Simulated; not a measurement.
What does this script print? It uses an electronic-structure code through its Python package.

The script, `run_vcrelax.py`:
```python
"""Variable-cell relaxation of SnTe2Pb."""

import dft
from ase.data import atomic_numbers
import numpy as np
import spglib

def edges_and_angles(cell):
    cell = np.asarray(cell)
    a, b, c = np.linalg.norm(cell, axis=1)
    cosines = cell[1] @ cell[2] / (b * c), cell[0] @ cell[2] / (a * c), cell[0] @ cell[1] / (a * b)
    return (a, b, c, *np.degrees(np.arccos(cosines)))


def main() -> None:
    lattice = dft.Lattice.of(
        (4.56486, 0.0, 0.0),
        (0.0, 4.56486, 0.0),
        (0.0, 0.0, 6.46548),
    )
    sites = [
        ("Sn", (0.5, 0.5, 0.5)),
        ("Te", (0.0, 0.0, 0.5)),
        ("Te", (0.5, 0.5, 0.0)),
        ("Pb", (0.0, 0.0, 0.0)),
    ]
    system = dft.Crystal(lattice=lattice)
    for symbol, position in sites:
        system = system.atom(symbol, position)

    # shape and ions at fixed volume
    setup = system.calculation()
    setup = setup.occupations("fixed").kpoints(4, 4, 3)
    setup = setup.functional(dft.Functional.PBE, dispersion="d4")
    setup = setup.pseudopotentials("paw")
    setup = setup.relax(force_tolerance=0.03, fix_cell=["volume"], stress_tolerance=0.01)
    setup = setup.band_table()
    steps = []


    def collect(event):
        if event["event"] == "relax_step":
            steps.append(event["data"])


    outcome = setup.session().plan().execute(on_event=collect)
    report = outcome.report
    for s in steps:
        flag = "" if s["accepted"] else "  (rejected)"
        print("step %2d  E = %.5f eV  Fmax = %.4f eV/A%s" % (s["step"], s["lagrangian_ev"], s["allowed_force_max_ev_ang"], flag))

    first, last = steps[0], steps[-1]
    symbols = [site.symbol for site in outcome.lattice.sites]
    print(f"energy gained {first['lagrangian_ev'] - last['lagrangian_ev']:.4f} eV in {len(steps) - 1} steps")
    for label, vectors in (("before", first["cell_ang"]), ("after", outcome.lattice.cell_ang)):
        print(label, "a b c (A) {:.4f} {:.4f} {:.4f}  angles {:.2f} {:.2f} {:.2f}".format(*edges_and_angles(vectors)), f" V = {abs(np.linalg.det(vectors)):.3f} A^3")
    print("final stress (GPa):", np.round(np.diag(report["stress_gpa"]), 3) + 0.0)

    fractions = [site.position_frac for site in outcome.lattice.sites]
    numbers = [atomic_numbers[s] for s in symbols]
    for tolerance in (1e-3, 1e-2, 1e-1):
        print(f"space group at {tolerance} A:", spglib.get_spacegroup((outcome.lattice.cell_ang, fractions, numbers), symprec=tolerance))

    print("atom   start x y z (A)              end x y z (A)")
    for symbol, a, b in zip(symbols, first["positions_ang"], last["positions_ang"]):
        print(f"{symbol:3s}", " ".join(f"{v:8.4f}" for v in a), "  ", " ".join(f"{v:8.4f}" for v in b))

    print("%-22s %14.5f eV" % ("F = E - TS", report["free_energy_ev"]))
    print("%-22s %14.5f eV" % ("E", report["internal_energy_ev"]))
    print("%-22s %14.5f eV" % ("Harris-Foulkes", report["harris_foulkes_ev"]))
    print("%-22s %14.5f eV" % ("Fermi level", report["fermi_energy_ev"]))

    table = np.array(report["eigenvalues_ev"]) - report["fermi_energy_ev"]
    filling = np.array(report["occupations"])
    weights = np.tile(report["kweights"], len(table) // len(report["kweights"]))
    print("band   lowest  highest (eV from E_F)  electrons")
    for band in range(table.shape[1]):
        if table[:, band].max() > -10:
            print(f"{band + 1:4d} {table[:, band].min():8.3f} {table[:, band].max():8.3f} {weights @ filling[:, band]:18.4f}")
    print("electrons counted from the table:", round(float(weights @ filling.sum(axis=1)), 5))


if __name__ == "__main__":
    main()
```

```console
$ python run_vcrelax.py
DeckWarning: basis.ecutwfc = 420 eV, auto-derived from the records' recommended cutoffs: set by Sn (normal level)
RunWarning: dispersion: an atom stands within reach of a switch of its C6 between two reference coordination numbers of its element: through that C6 alone, e_disp changes by 0.025 eV or more while [...]
step  1  E = -31893.65625 eV  Fmax = 0.0000 eV/A
step  2  E = -31893.66803 eV  Fmax = 0.0000 eV/A
step  3  E = -31893.66826 eV  Fmax = 0.0000 eV/A
step  4  E = -31893.66826 eV  Fmax = 0.0000 eV/A
step  5  E = -31893.66825 eV  Fmax = 0.0000 eV/A
energy gained 0.0120 eV in 4 steps
before a b c (A) 4.5649 4.5649 6.4655  angles 90.00 90.00 90.00  V = 134.727 A^3
after a b c (A) 4.5955 4.5955 6.3794  angles 90.00 90.00 90.00  V = 134.727 A^3
final stress (GPa): [-1.107 -1.107 -1.108]
space group at 0.001 A: P4/mmm (123)
space group at 0.01 A: P4/mmm (123)
space group at 0.1 A: P4/mmm (123)
atom   start x y z (A)              end x y z (A)
Sn    2.2824   2.2824   3.2327      2.2978   2.2978   3.1897
Te    0.0000   0.0000   3.2327      0.0000  -0.0000   3.1897
Te    2.2824   2.2824   0.0000      2.2978   2.2978   0.0000
Pb    0.0000   0.0000   0.0000      0.0000   0.0000   0.0000
F = E - TS               -31893.66825 eV
E                        -31893.66825 eV
Harris-Foulkes           -31893.66825 eV
Fermi level                   8.34734 eV
band   lowest  highest (eV from E_F)  electrons
  23   -8.378   -6.830             2.0000
  24   -7.204   -4.723             2.0000
  25   -4.498   -1.681             2.0000
  26   -4.465   -1.613             2.0000
  27   -3.265   -1.093             2.0000
  28   -3.265   -0.983             2.0000
  29   -2.680   -0.395             2.0000
  30   -2.680    0.000             2.0000
  31    0.914    3.211             0.0000
  32    1.072    3.791             0.0000
  33    1.170    5.115             0.0000
  34    1.407    5.115             0.0000
  35    2.430    5.626             0.0000
  36    2.528    5.771             0.0000
electrons counted from the table: 60.0
```
(Warnings from the package without file and line, shortened.)

Reading the output:
- Absolute energies stand on the zero of these potentials, so only differences at equal settings mean something. A total without «per atom» is that of the cell as typed.
- Forces vanish by symmetry, so the ions can't move, and the end may be a saddle.
- The computed bands are complete only to about 2.5 eV above the Fermi level.
- Part of the cell is held or a pressure is applied, so the end point needn't be the zero-pressure lattice.
- The Fermi level of a run with fixed occupations marks the highest occupied state on its mesh, not mid-gap.
- Only differences from the Fermi energy are physical; the zero of the scale is a convention.
- Energies along a relaxation are free energies. 
- The structure comes from a database of computed cells and needn't be a stable or known phase.
- Gaps and levels are Kohn-Sham values on a finite set of k-points, without spin-orbit coupling.
- Hardware and time: 24 s on 1 thread of Intel(R) Xeon(R) Platinum 8488C (Sapphire Rapids), with other jobs on the host, peak memory 0.51 GiB.

(Lines on the test bed's own set-up are left out of the output.)
